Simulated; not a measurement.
Bulk crystal (InBi) after relaxation:

```
In Bi
1.0
     0.00000    3.36058    3.36058
     3.36058    0.00000    3.36058
     3.36058    3.36058    0.00000
In Bi
1 1
Direct
  0.00000 0.00000 0.00000
  0.25000 0.25000 0.25000
```

Miller indices refer to the conventional cell of F-43m (No. 216), a = 6.721 Å, b = 6.721 Å, c = 6.721 Å, α = 90.00°, β = 90.00°, γ = 90.00°.

The (111) slab of 6 planes, 8.7 Å thick with 15 Å of vacuum as cut; outer planes Bi (top) and In (bottom).

All numbers below come from DFT PBEsol, scalar-relativistic, plane waves, PAW. Settings: cutoff 420 eV, Γ-centred mesh 9×9×1 on the computed 6-atom cell, Gaussian smearing of 0.10 eV; no spin polarisation. The cell repeats along c with a dipole correction in the vacuum.

Results for the relaxed slab:

- Surface energy (mean of both faces): 0.53 J/m²
- Work function: 4.78 eV (top), 3.44 eV (bottom)
- Dipole of the slab along +c, per cell: -0.15 e·Å

Relaxation lowers the energy by 0.018 J/m² a face; the largest move is 0.095 Å.

```json
{"plane (bottom to top)": "1", "atoms": "In", "spacing to next, bulk (Å)": "0.970", "relaxed (Å)": "0.847", "change (%)": "-12.7"}
{"plane (bottom to top)": "2", "atoms": "Bi", "spacing to next, bulk (Å)": "2.910", "relaxed (Å)": "3.024", "change (%)": "+3.9"}
{"plane (bottom to top)": "3", "atoms": "In", "spacing to next, bulk (Å)": "0.970", "relaxed (Å)": "0.909", "change (%)": "-6.3"}
{"plane (bottom to top)": "4", "atoms": "Bi", "spacing to next, bulk (Å)": "2.910", "relaxed (Å)": "2.993", "change (%)": "+2.9"}
{"plane (bottom to top)": "5", "atoms": "In", "spacing to next, bulk (Å)": "0.970", "relaxed (Å)": "0.982", "change (%)": "+1.2"}
{"plane (bottom to top)": "6", "atoms": "Bi", "spacing to next, bulk (Å)": "", "relaxed (Å)": "", "change (%)": ""}
```

Spin-orbit coupling is left out, which matters for the bands of heavy elements.

Wall time of the runs, where recorded: PBEsol single point (2 runs, 2 to 6 atoms), 5.1 to 41 s each; PBEsol cell relaxation (2 atoms), 49 s; PBEsol relaxation (6 atoms), 2.4 min. They ran on one thread (processor not recorded). Launch command: `dft run input.yaml --threads 1 --pin off --max-ram 3072MiB --backend cpu --events-out ev --progress --plain --runs-dir out`. Each time covers all that its run computed. The program was a development build.
